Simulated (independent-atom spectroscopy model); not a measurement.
# Characterising Ba2LaSbO6 on paper

What would one expect for Ba2LaSbO6? Wanted: its X-ray refractive index, its core-loss edges, its fluorescence spectrum and its electron mean free paths.

Method: independent atoms, textbook formulas over atomic cross sections; no chemical shifts or fine structure; level and line energies, yields and scattering factors come from tables; computed with independent-atom spectroscopy model, version 2.

### Step 1. The sample

```
formula          : Ba2LaSbO6
density          : 6.48 g/cm³ (from a DFT-relaxed cell)
molar mass       : 631.31 g/mol
atoms per volume : 61.8 per nm³
```

| element | atoms (%) | mass (%) |
| --- | --- | --- |
| Ba | 20.0 | 43.5 |
| La | 10.0 | 22.0 |
| Sb | 10.0 | 19.3 |
| O | 60.0 | 15.2 |

### Step 2. X-ray refractive index

Model: refractive index n = 1 - delta + i beta from Henke atomic scattering factors, independent atoms (rough under about 100 eV); 1/e length of the intensity, critical angle sqrt(2 delta) where beta is under 0.3 delta.

Settings:

```json
{
  "elements": ["Ba", "La", "Sb", "O"],
  "counts": [2, 1, 1, 6],
  "density": 6.48,
  "photon_energy": [131.0, 250.0, 676.8, 1486.7, 2030.0, 4510.8, 9251.7, 17479.3, 22162.9, 26900.0]
}
```

Units: density in g/cm³, photon_energy in eV.

The script writes no log. Its result record:

```text
{
  "status": "converged",
  "delta": [0.049544, 0.0081559, 0.0012167, 0.00044493, 0.00025463, 4.9892e-05, 1.3323e-05, 3.7241e-06, 2.3018e-06, 1.5514e-06],
  "beta": [0.027023, 0.0016338, 0.00064605, 0.00017284, 6.2542e-05, 5.8632e-06, 1.3347e-06, 1.2451e-07, 5.0808e-08, 2.4434e-08],
  "attenuation_length [um]": [0.027871, 0.24156, 0.22565, 0.38396, 0.77713, 3.7305, 7.9899, 45.336, 87.62, 150.11],
  "critical_angle [deg]": ["-", 7.3177, "-", "-", 1.293, 0.57234, 0.29576, 0.15637, 0.12293, 0.10093],
  "electron_density [1/A^3]": 1.6564
}
```

The same by photon energy:

| energy (eV) | λ (nm) | δ | β | β/δ | 1/e length (μm) |
| --- | --- | --- | --- | --- | --- |
| 131.00 | 9.464 | 0.0495 | 0.0270 | 0.55 | 0.0279 |
| 250.00 | 4.959 | 0.00816 | 0.00163 | 0.20 | 0.242 |
| 676.80 | 1.832 | 0.00122 | 6.46e-04 | 0.53 | 0.226 |
| 1486.7 | 0.8340 | 4.45e-04 | 1.73e-04 | 0.39 | 0.384 |
| 2030.0 | 0.6108 | 2.55e-04 | 6.25e-05 | 0.25 | 0.777 |
| 4510.8 | 0.2749 | 4.99e-05 | 5.86e-06 | 0.12 | 3.73 |
| 9251.7 | 0.1340 | 1.33e-05 | 1.33e-06 | 0.10 | 7.99 |
| 17479 | 0.07093 | 3.72e-06 | 1.25e-07 | 0.033 | 45.3 |
| 22163 | 0.05594 | 2.30e-06 | 5.08e-08 | 0.022 | 87.6 |
| 26900 | 0.04609 | 1.55e-06 | 2.44e-08 | 0.016 | 150 |

### Step 3. Core-loss edges

Model: core-loss signal of a thin specimen = atoms x partial cross section (first Born, Dirac-Hartree-Slater continuum), each subshell from its own tabulated edge; single scattering, no white lines; K, p, d and f edges from 35 to 3200 eV, the lower partner alone where a pair is split widely.

Settings:

```json
{
  "elements": ["Ba", "La", "Sb", "O"],
  "counts": [2, 1, 1, 6],
  "density": 6.48,
  "beam_energy": 200,
  "collection_angle": 10,
  "window": 100
}
```

Units: density in g/cm³, beam_energy in keV, collection_angle in mrad, window in eV.

The script writes no log. Its result record:

```text
{
  "status": "converged",
  "edge_element": ["Ba", "Sb", "La", "Ba", "La", "Sb", "O", "Sb", "Ba", "La", "Ba", "La"],
  "edge_name": ["N45", "N23", "N45", "N23", "N23", "M45", "K", "M3", "M45", "M45", "M3", "M3"],
  "edge_energy [eV]": [89.9, 95.6, 102.5, 178.6, 196.0, 528.2, 532.0, 766.4, 780.5, 836.0, 1063.0, 1128.0],
  "edge_cross_section [b]": [49076.0, 15714.0, 24772.0, 5218.6, 4483.5, 9343.3, 1321.2, 559.68, 3914.2, 3040.5, 266.66, 228.1],
  "edge_signal [% of strongest]": [100.0, 16.009, 25.238, 10.634, 4.5679, 9.5192, 8.0764, 0.57022, 7.9757, 3.0977, 0.54337, 0.23239]
}
```

Spectrum (EELS); heights are relative areas.

```
Ba N45 89.90       100 ################################
Sb N23 95.60      16.0 #######################
La N45 102.5      25.2 #########################
Ba N23 178.6      10.6 #####################
La N23 196.0      4.57 #################
Sb M45 528.2      9.52 #####################
   O K 532.0      8.08 ####################
 Sb M3 766.4     0.570 ########
Ba M45 780.5      7.98 ####################
La M45 836.0      3.10 ################
  Ba M3 1063     0.543 #######
  La M3 1128     0.232 ###
```
(bars on a logarithmic scale, % of the strongest)

### Step 4. X-ray fluorescence of a thick sample

Model: primary fluorescence of a thick sample under monochromatic X-rays (Sherman equation, cascade cross sections of xraylib); no secondary enhancement or detector response; lines over 1 keV and 0.3 percent, close pairs merged; depth is the 1/e depth of the way in and out.

Settings:

```json
{
  "elements": ["Ba", "La", "Sb", "O"],
  "counts": [2, 1, 1, 6],
  "density": 6.48,
  "photon_energy": 30.0,
  "incidence_angle": 60,
  "take_off_angle": 40
}
```

Units: density in g/cm³, photon_energy in keV, incidence_angle in degrees, take_off_angle in degrees.

The script writes no log. Its result record:

```text
{
  "status": "converged",
  "line_element": ["Sb", "Sb", "Sb", "Sb", "Sb", "Ba", "Sb", "La", "Ba", "Sb", "Ba", "La", "Sb", "La", "Ba", "Ba", "Ba", "La", "La", "La", "Ba", "La", "La", "Ba", "La", "Ba", "La"],
  "line_name": ["Ll", "Ln", "La1+2", "Lb1", "Lb3+4", "Ll", "Lb2+15", "Ll", "Ln", "Lg1", "La1+2", "Ln", "Lg2+3", "La1+2", "Lb1", "Lb3+4", "Lb6", "Lb1", "Lb4", "Lb3", "Lb2+15", "Lb6", "Lb2+15", "Lg1", "Lg1", "Lg2+3", "Lg2+3"],
  "line_energy [keV]": [3.1885, 3.4367, 3.6037, 3.8435, 3.915, 3.9542, 4.1008, 4.1214, 4.3308, 4.349, 4.4647, 4.5293, 4.5999, 4.6493, 4.8275, 4.8974, 4.994, 5.0421, 5.0619, 5.1429, 5.1568, 5.2123, 5.3838, 5.5311, 5.7917, 5.8044, 6.0693],
  "line_intensity [% of strongest]": [0.69692, 0.32294, 25.144, 14.916, 16.6, 4.3634, 4.3716, 2.8321, 1.7959, 1.9398, 100.0, 1.0137, 3.2832, 64.047, 69.164, 58.296, 1.0629, 44.561, 13.817, 22.054, 20.994, 0.70301, 8.9821, 8.3966, 4.814, 9.3275, 5.0729],
  "line_depth [um]": [1.5455, 1.8627, 2.0957, 2.4581, 2.5726, 2.6367, 2.8874, 2.9238, 2.4616, 2.4852, 2.3323, 2.4139, 2.505, 2.5699, 2.6334, 2.7276, 2.8609, 2.9303, 2.9593, 3.0794, 3.1003, 3.1845, 2.2055, 1.9777, 1.8957, 1.9059, 1.834]
}
```

Spectrum (XRF); heights are relative areas.

```
    Sb Lℓ 3.188     0.697 
    Sb Lη 3.437     0.323 
 Sb Lα1+2 3.604      25.1 ########
   Sb Lβ1 3.844      14.9 #####
 Sb Lβ3+4 3.915      16.6 #####
    Ba Lℓ 3.954      4.36 #
Sb Lβ2+15 4.101      4.37 #
    La Lℓ 4.121      2.83 #
    Ba Lη 4.331      1.80 #
   Sb Lγ1 4.349      1.94 #
 Ba Lα1+2 4.465       100 ################################
    La Lη 4.529      1.01 
 Sb Lγ2+3 4.600      3.28 #
 La Lα1+2 4.649      64.0 ####################
   Ba Lβ1 4.827      69.2 ######################
 Ba Lβ3+4 4.897      58.3 ###################
   Ba Lβ6 4.994      1.06 
   La Lβ1 5.042      44.6 ##############
   La Lβ4 5.062      13.8 ####
   La Lβ3 5.143      22.1 #######
Ba Lβ2+15 5.157      21.0 #######
   La Lβ6 5.212     0.703 
La Lβ2+15 5.384      8.98 ###
   Ba Lγ1 5.531      8.40 ###
   La Lγ1 5.792      4.81 ##
 Ba Lγ2+3 5.804      9.33 ###
 La Lγ2+3 6.069      5.07 ##
```
(% of the strongest)

### Step 5. Inelastic and elastic paths

Model: electron mean free paths: inelastic by TPP-2M with the stated gap parameter, elastic and transport from Dirac partial-wave cross sections of free atoms, attenuation length as the inelastic path times 1 - 0.738 albedo.

Settings:

```json
{
  "elements": ["Ba", "La", "Sb", "O"],
  "counts": [2, 1, 1, 6],
  "density": 6.48,
  "electron_energy": [200.0, 497.0, 1200.0, 2000.0, 3000.0, 5000.0, 7640.0, 10000.0],
  "valence_electrons": 54,
  "tpp_gap_parameter": 0.0
}
```

Units: density in g/cm³, electron_energy in eV, tpp_gap_parameter in eV.

The script writes no log. Its result record:

```text
{
  "status": "converged",
  "inelastic [nm]": [0.64545, 1.13, 2.1531, 3.2083, 4.4431, 6.757, 9.6288, 12.087],
  "elastic [nm]": [0.38959, 0.60398, 0.98302, 1.3266, 1.6985, 2.3445, 3.1022, 3.7027],
  "transport [nm]": [1.3273, 2.7004, 7.0951, 13.484, 23.327, 48.162, 90.589, 135.22],
  "albedo": [0.32718, 0.29502, 0.23281, 0.1922, 0.16, 0.12304, 0.096078, 0.082054],
  "attenuation_length [nm]": [0.4896, 0.88401, 1.7831, 2.7532, 3.9185, 6.1435, 8.9461, 11.355],
  "plasmon_energy [eV]": 21.44
}
```

| energy (eV) | inelastic (nm) | elastic (nm) | transport (nm) | 3 × attenuation length (nm) |
| --- | --- | --- | --- | --- |
| 200.0 | 0.645 | 0.390 | 1.33 | 1.47 |
| 497.0 | 1.13 | 0.604 | 2.70 | 2.65 |
| 1200 | 2.15 | 0.983 | 7.10 | 5.35 |
| 2000 | 3.21 | 1.33 | 13.5 | 8.26 |
| 3000 | 4.44 | 1.70 | 23.3 | 11.8 |
| 5000 | 6.76 | 2.34 | 48.2 | 18.4 |
| 7640 | 9.63 | 3.10 | 90.6 | 26.8 |
| 10000 | 12.1 | 3.70 | 135 | 34.1 |

### Step 6. Outcome

| quantity | value |
| --- | --- |
| δ, β at 26900 eV | 1.55e-06, 2.44e-08 |
| 1/e length at 26900 eV | 150 μm |
| critical angle there | 0.101° |
| strongest loss edge | Ba N45, 89.90 eV |
| strongest fluorescence line | Ba Lα1+2, 4.465 keV |
| depth of that line | 2.33 μm |
| inelastic path at 1200 eV | 2.15 nm |
| attenuation length there | 1.78 nm |
| free-electron plasmon energy | 21.4 eV |

What this shows: The 1/e length at 26900 eV is 5400 times that at 131.0 eV. In the loss spectrum the strongest is Ba N45 at 89.90 eV; Ba gives 64 % of the summed signal with 20 % of the atoms. Ba N45 and La N45 lie only 13 eV apart and may overlap, as may others. Giant resonances, which reshape such edges, are outside the model. In the fluorescence the strongest is Ba Lα1+2 at 4.465 keV; Ba gives 54 % of the summed signal with 20 % of the atoms. O shows nothing within the model's range and threshold. La Lβ1 and Ba Lβ2+15 lie only 110 eV apart and may overlap, as may others. Three attenuation lengths at 1200 eV make 5.3 nm, the depth that gives 95 % of the signal at normal exit. Above that the inelastic path grows about as energy to the power 0.81. With the gap parameter at zero the paths are too short if the compound is an insulator. These are estimates from free-atom data; close to edges a real sample differs.
